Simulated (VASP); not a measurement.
# Mg2Ge (Fm-3m) in VASP: vibrations by perturbation theory with LDA

Aim: the vibrations by perturbation theory of Mg2Ge with LDA.

Everything below comes from runs of VASP 6.6.1. Logs are shortened: lines on timing, memory, paths and dates and some standing lists are left out, and cuts for length are marked.

## 1. The cell of the first run

The structure is cubic, space group Fm-3m (No. 225). The conventional cell has a = 6.158 Å, b = 6.158 Å, c = 6.158 Å, α = 90.00°, β = 90.00°, γ = 90.00°. Mg (site symmetry -43m) has 4 Ge at 2.67 Å and 6 Mg at 3.08 Å within 3.5 Å. Ge (site symmetry m-3m) has 8 Mg at 2.67 Å within 3.5 Å.

## 2. Vibrations by perturbation theory, LDA (zone-centre modes at volume x 0.94)

The input, INCAR:

```
PREC = Accurate ; ENCUT = 600
EDIFF = 1E-8 ; ISMEAR = 0
SIGMA = 0.01 ; LREAL = F
LASPH = T ; NELM = 120
ALGO = Normal ; ISIF = 2
LWAVE = F ; LCHARG = F
GGA = CA ; IBRION = 8
NSW = 1 ; GGA_COMPAT = F
```

The input, KPOINTS:

```
Automatic mesh
0
Gamma
  12 12 12
```

The input, POSCAR:

```
Mg2Ge
1.0
    0.0000000000      3.0791282274      3.0791282274
    3.0791282274      0.0000000000      3.0791282274
    3.0791282274      3.0791282274      0.0000000000
Mg Ge
2 1
Direct
    0.2500000000      0.2500000000      0.2500000000
    0.7500000000      0.7500000000      0.7500000000
    0.0000000000      0.0000000000      0.0000000000
```

Potentials or basis: VASP PAW LDA potentials, release 64 (Mg, Ge_d).

Run with:

```console
cat potpaw_LDA.64/Mg/POTCAR potpaw_LDA.64/Ge_d/POTCAR > POTCAR
mpirun -np 1 vasp_std > vasp.out
```

OUTCAR:

```text
PREC = Accurate
   ENCUT = 600
   EDIFF = 1E-8
   ISMEAR = 0
   LREAL = F
   LASPH = T
   NELM = 120
   ISIF = 2
   GGA = CA
   IBRION = 8
   NSW = 1

 ion  position               nearest neighbor table
   1  0.250  0.250  0.250-   3 2.67   3 2.67   3 2.67   3 2.67   2 3.08   2 3.08   2 3.08   2 3.08
                             2 3.08   2 3.08
   2  0.750  0.750  0.750-   3 2.67   3 2.67   3 2.67   3 2.67   1 3.08   1 3.08   1 3.08   1 3.08
                             1 3.08   1 3.08
   3  0.000  0.000  0.000-   2 2.67   2 2.67   2 2.67   1 2.67   2 2.67   1 2.67   1 2.67   1 2.67

  LATTYP: Found a face centered cubic cell.
 ALAT       =     6.1582564548

  Lattice vectors:

 A1 = (   0.0000000000,   3.0791282274,   3.0791282274)
 A2 = (   3.0791282274,   0.0000000000,   3.0791282274)
 A3 = (   3.0791282274,   3.0791282274,   0.0000000000)

Analysis of symmetry for initial positions (statically):
=====================================================================
 Subroutine PRICEL returns:
 Original cell was already a primitive cell.

 Routine SETGRP: Setting up the symmetry group for a
 face centered cubic supercell.

 Subroutine GETGRP returns: Found 48 space group operations
 (whereof 48 operations were pure point group operations)
 out of a pool of 48 trial point group operations.

The static configuration has the point symmetry O_h .

Analysis of symmetry for dynamics (positions and initial velocities):
=====================================================================
 Subroutine PRICEL returns:
 Original cell was already a primitive cell.

 Routine SETGRP: Setting up the symmetry group for a
 face centered cubic supercell.

 Subroutine GETGRP returns: Found 48 space group operations
 (whereof 48 operations were pure point group operations)
 out of a pool of 48 trial point group operations.

The dynamic configuration has the point symmetry O_h .

 Subroutine INISYM returns: Found 48 space group operations
 (whereof 48 operations are pure point group operations),
 and found     1 'primitive' translations

----------------------------------------------------------------------------------------

                                     Primitive cell

  volume of cell :      58.3866

  direct lattice vectors                    reciprocal lattice vectors
     0.000000000  3.079128227  3.079128227    -0.162383624  0.162383624  0.162383624
     3.079128227  0.000000000  3.079128227     0.162383624 -0.162383624  0.162383624
     3.079128227  3.079128227  0.000000000     0.162383624  0.162383624 -0.162383624

  length of vectors
     4.354544899  4.354544899  4.354544899     0.281256687  0.281256687  0.281256687

  position of ions in fractional coordinates (direct lattice)
     0.250000000  0.250000000  0.250000000
     0.750000000  0.750000000  0.750000000
     0.000000000  0.000000000  0.000000000

  ion indices of the primitive-cell ions
   primitive index   ion index
                 1           1
                 2           2
                 3           3

----------------------------------------------------------------------------------------

 KPOINTS: Automatic mesh

Automatic generation of k-mesh.
 Grid dimensions read from file:
 generate k-points for:   12   12   12

 Generating k-lattice:

  Cartesian coordinates                     Fractional coordinates (reciprocal lattice)
    -0.013531969  0.013531969  0.013531969     0.083333333  0.000000000  0.000000000
[... 101 lines left out ...]
 Free energy of the ion-electron system (eV)
  ---------------------------------------------------
  ext. energy  EPLUGINS =         0.00000000
  ---------------------------------------------------
  free energy    TOTEN  =        -9.85950522 eV

  energy without entropy =       -9.85950475  energy(sigma->0) =       -9.85950498

 E-fermi :   4.0253     XC(G=0):  -9.7390

 val. band max:        4.0060075361   @ k =   0.0000   0.0000   0.0000
 cond. band min:       4.0446385941   @ k =   0.5000   0.5000   0.0000
 fundamental gap:      0.0386310580
 Fermi energy:         4.0253230553

 k-point     1 :       0.0000    0.0000    0.0000
  band No.  band energies     occupation
      1     -19.7718      2.00000
      2     -19.7718      2.00000
      3     -19.7718      2.00000
      4     -19.7477      2.00000
      5     -19.7477      2.00000
      6      -6.2457      2.00000
      7       4.0060      1.99370
      8       4.0060      1.99370
      9       4.0060      1.99370
     10       5.5570      0.00000
     11       7.0478      0.00000
     12       7.0478      0.00000
     13       7.0478      0.00000
[... 354 lines left out ...]
  band No.  band energies     occupation
      1     -19.7713      2.00000
      2     -19.7704      2.00000
      3     -19.7698      2.00000
      4     -19.7476      2.00000
      5     -19.7472      2.00000
      6      -4.6936      2.00000
      7      -0.9081      2.00000
      8       1.6889      2.00000
      9       2.9071      2.00000
     10       5.7684      0.00000
     11       7.3962      0.00000
     12       7.7633      0.00000
     13      10.1675      0.00000

 [... further k-points ...]

------------------------ aborting loop because EDIFF is reached ----------------------------------------

  FORCE on cell =-STRESS in cart. coord.  units (eV):
  Direction    XX          YY          ZZ          XY          YZ          ZX
  --------------------------------------------------------------------------------------
  -------------------------------------------------------------------------------------
  Total        1.2969008      1.2969008      1.2969008     -0.0000000     -0.0000000     -0.0000000
  in kB       35.5880359     35.5880359     35.5880359     -0.0000000     -0.0000000     -0.0000000
  external PRESSURE =      35.5880359 kB  Pullay stress =       0.0000000 kB

 VOLUME and BASIS-vectors are now :
 -----------------------------------------------------------------------------
  energy-cutoff  :      600.00
  volume of cell :       58.39
      direct lattice vectors                 reciprocal lattice vectors
     0.000000000  3.079128227  3.079128227    -0.162383624  0.162383624  0.162383624
     3.079128227  0.000000000  3.079128227     0.162383624 -0.162383624  0.162383624
     3.079128227  3.079128227  0.000000000     0.162383624  0.162383624 -0.162383624

 POSITION                                       TOTAL-FORCE (eV/Angst)
 -----------------------------------------------------------------------------------
      1.53956      1.53956      1.53956        -0.000000     -0.000000     -0.000000
      4.61869      4.61869      4.61869         0.000000      0.000000      0.000000
      0.00000      0.00000      0.00000         0.000000      0.000000     -0.000000
 -----------------------------------------------------------------------------------
    total drift:                               -0.000000      0.000000     -0.000000

  FREE ENERGIE OF THE ION-ELECTRON SYSTEM (eV)
  ---------------------------------------------------
  free  energy   TOTEN  =        -9.8595052160 eV

  energy  without entropy=       -9.8595047464  energy(sigma->0) =       -9.85950498

[... ionic steps 2 to 9 ...]

--------------------------------------- Ionic step       10  -------------------------------------------

 Free energy of the ion-electron system (eV)
  ---------------------------------------------------
  ---------------------------------------------------
  free energy    TOTEN  =        -0.20083835 eV

  energy without entropy =       -0.20083835

------------------------ aborting loop because EDIFF is reached ----------------------------------------

 INTERNAL STRAIN TENSOR  FOR ION    3  DIRECTION 1   (eV/Angst):
 -----------------------------------------------------------------------------
    -0.02184  0.00000 -0.00000
     0.00000  0.01320  0.00000
     0.00000  0.00000  0.01320

 INTERNAL STRAIN TENSOR FOR ION    3 for displacements in x,y,z  (eV/Angst):
          X           Y           Z          XY          YZ          ZX
  --------------------------------------------------------------------------------
  x     0.00000     0.00000     0.00000     0.00000     0.00000     0.00000
  y     0.00000     0.00000     0.00000     0.00000     0.00000     0.00000
  z     0.00000     0.00000     0.00000     0.00000     0.00000     0.00000

 SECOND DERIVATIVES (NOT SYMMETRIZED)
 ------------------------------------
               1X          1Y          1Z          2X          2Y          2Z          3X          3Y          3Z
  1X    -5.221280    0.000000    0.000000    1.945065    0.000000    0.000000    3.276215    0.000000    0.000000
  1Y     0.000000   -5.221280    0.000000    0.000000    1.945065    0.000000    0.000000    3.276215    0.000000
  1Z     0.000000    0.000000   -5.221280    0.000000    0.000000    1.945065    0.000000    0.000000    3.276215
  2X     1.945065    0.000000    0.000000   -5.221280    0.000000    0.000000    3.276215    0.000000    0.000000
  2Y     0.000000    1.945065    0.000000    0.000000   -5.221280    0.000000    0.000000    3.276215    0.000000
  2Z     0.000000    0.000000    1.945065    0.000000    0.000000   -5.221280    0.000000    0.000000    3.276215
  3X     3.294495    0.000000    0.000000    3.294495    0.000000    0.000000   -6.588990    0.000000    0.000000
  3Y     0.000000    3.294495    0.000000    0.000000    3.294495    0.000000    0.000000   -6.588990    0.000000
  3Z     0.000000    0.000000    3.294495    0.000000    0.000000    3.294495    0.000000    0.000000   -6.588990

 Eigenvectors and eigenvalues of the dynamical matrix
 ----------------------------------------------------

   1 f  =    8.488907 THz    53.337377 2PiTHz  283.159465 cm-1    35.107284 meV
             X         Y         Z           dx          dy          dz
      1.539564  1.539564  1.539564     0.673441    0.215587    0.000000
      4.618692  4.618692  4.618692    -0.673441   -0.215587   -0.000000
      0.000000  0.000000  0.000000    -0.000000   -0.000000    0.000000
[... 43 lines left out ...]
   9 f/i=    0.010129 THz     0.063640 2PiTHz    0.337852 cm-1     0.041888 meV
             X         Y         Z           dx          dy          dz
      1.539564  1.539564  1.539564     0.005673    0.266645    0.360611
      4.618692  4.618692  4.618692     0.005673    0.266645    0.360611
      0.000000  0.000000  0.000000     0.009777    0.459594    0.621557

--------------------------------------------------------------------------------------------------------

 ELASTIC MODULI CONTR FROM IONIC RELAXATION (kBar)
 Direction    XX          YY          ZZ          XY          YZ          ZX
 --------------------------------------------------------------------------------
 XX           0.0000      0.0000      0.0000      0.0000      0.0000      0.0000
 YY           0.0000      0.0000      0.0000      0.0000      0.0000      0.0000
 ZZ           0.0000      0.0000      0.0000      0.0000      0.0000      0.0000
 XY           0.0000      0.0000      0.0000    -45.0355      0.0000     -0.0000
 YZ           0.0000      0.0000      0.0000      0.0000    -45.0355     -0.0000
 ZX           0.0000      0.0000      0.0000     -0.0000      0.0000    -45.0355
 --------------------------------------------------------------------------------
```

Run time: 15 min. Hardware: 1 thread of AMD EPYC 7R43 (Zen 3), shared host; peak memory 0.65 GiB.

What came out:

```
Highest phonon frequency at Γ, LO-TO splitting left out : 283 cm⁻¹
```

Phonon frequencies in cm⁻¹ (negative: imaginary):
```csv
q point,frequencies
"(0.000, 0.000, 0.000)",0 0 0 248 248 248 283 283 283
```

Caveat: the cell wasn't relaxed at this level first, which shifts response properties.
